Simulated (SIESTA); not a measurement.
# HgSe: equation of state with PBE

Crystal: HgSe.

```xyz
2
Lattice="0.0000 3.0390 3.0390 3.0390 0.0000 3.0390 3.0390 3.0390 0.0000" Properties=species:S:1:pos:R:3 pbc="T T T"
Hg    0.0000    0.0000    0.0000
Se    4.5585    4.5585    4.5585
```

```json
{"Program": "SIESTA 5.4.2", "Task": "equation of state", "Functional": "PBE", "Potentials or basis": "PseudoDojo 0.4 standard (PBE files)", "Basis": "DZP (energy shift 0.002 Ry)", "Grid cutoff": "800 Ry", "Energy shift": "0.002 Ry", "k mesh": "8 × 8 × 8", "Occupations": "fermi-dirac, width 0.05 eV", "Spin": "no spin polarisation"}
```

```
Equilibrium volume : 31.74 Å³/atom (rough: see the caveat)
Bulk modulus       : 36 GPa (rough)
```

Energy against volume, from the lowest point:
```tsv
volume (Å³/atom)	energy (meV/atom)
26.383	140.50
26.944	103.56
27.505	72.70
28.067	47.54
28.628	27.65
29.189	11.76
29.751	0.00
```

All runs of the series together: 6.3 min on 1 thread of Intel(R) Xeon(R) Processor @ 2.50GHz (Skylake/Cascade Lake), with other jobs on the host.

Caveat: the minimum lies near or beyond the end of the volumes run; semicore shells carry a single zeta, which can move pressures by several GPa and volumes by a few percent; the basis of atomic orbitals isn't converged, which shifts pressures, moduli and gaps. The run has no spin-orbit coupling, so splittings on Hg are missing.
